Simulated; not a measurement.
**Calculated electrostatic potentials at the O nuclei for Sr₃Ta₂ZnO₉**

Cell: a Materials Project structure (computed, not necessarily an observed phase), atoms as given.

Space group P-3m1 (No. 164); a = 5.7253, c = 7.0741 Å, γ = 120.00°.

```
site  Wyckoff  site symmetry       x       y       z
 Sr1       1a           -3m.  0.0000  0.0000  0.0000
 Sr2       2d            3m.  0.6667  0.3333  0.3378
  Ta       2d            3m.  0.6667  0.3333  0.8235
  Zn       1b           -3m.  0.0000  0.0000  0.5000
  O7       3e          .2/m.  0.5000  0.0000  0.0000
 O10       6i            .m.  0.8304  0.6607  0.6768
```

One atom of each set is listed.

The numbers come from a DFT calculation (PBE, plane waves and PAW, scalar-relativistic, 420 eV cutoff, Γ-centred 5×5×3 k-points, Fermi–Dirac smearing 0.02 eV).

The potential at a nucleus is that of all electrons and the other nuclei. A higher potential binds the core electrons more strongly, so differences between sites of one element are the initial-state part of core-level shifts.

Problem. Rank the O sites by the potential at the nucleus, lowest first, and give each against the lowest.
A. O10: 1 Ta at 1.93 Å, 1 Zn at 2.10 Å, angle 176°; also 4 Sr at 2.84–2.90 Å
B. O7: 2 Ta at 2.07 Å, angle 180°; also 4 Sr at 2.86–2.91 Å

Solution. A (0.00 V), B (0.15 V).

Time and hardware: the run behind this (15 atoms in its input) took 22 s of wall time on one thread of Arm Neoverse V1. Launch command: `dft run input.yaml --threads 1 --pin off --max-ram 2560MiB --backend cpu --events-out ev --progress --plain --runs-dir out`. The host was shared, and the program was a development build.
